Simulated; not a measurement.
A plane-wave DFT run (scalar-relativistic PAW potentials unless the input names others): input and command.

```yaml
crystal:
  lattice:
    - [4.434539702, 0.0, 0.0]
    - [0.0, 4.434539702, 0.0]
    - [0.0, 0.0, 4.434539702]
  atoms:
    - { symbol: Cs, position: [0.0, 0.0, 0.0] }
    - { symbol: I, position: [0.5, 0.5, 0.5] }
basis:
  ecutwfc: 500
kpoints:
  mp_grid: { grid: [6, 6, 6] }
hamiltonian:
  xc: r2scan
  hubbard: { sites: [{ species: I, l: f, u_eff: 30.0 }] }
scf:
  occupations: { method: gaussian, width: 0.02 }
  max_iter: 100
output:
  forces: true
  eigenvalues: true
  stress: true
```

```bash
dft run input.yaml --threads 1 --pin off --max-ram 1331MiB --backend cpu --events-out ev --progress --plain --runs-dir out
```

Problem. What is wrong with this input?

Solution. The program refuses it, because of a U on a shell that isn't there (hamiltonian.hubbard: not typed → {"sites": [{"species": "I", "l": "f", "u_eff": 30.0}]}). Without that key it is accepted.

Abridged log:
```
Error: inconsistent input (hamiltonian.hubbard.sites[].l, hamiltonian.hubbard.sites[].shell): the file of I doesn't list 4f, and it can't be added: PBE doesn't bind the shell 4f of the free atom, whose level lies at +1.12 eV. Type an atom or ion with it (hamiltonian.pseudopotentials.projection_atoms), take another file or name another shell
```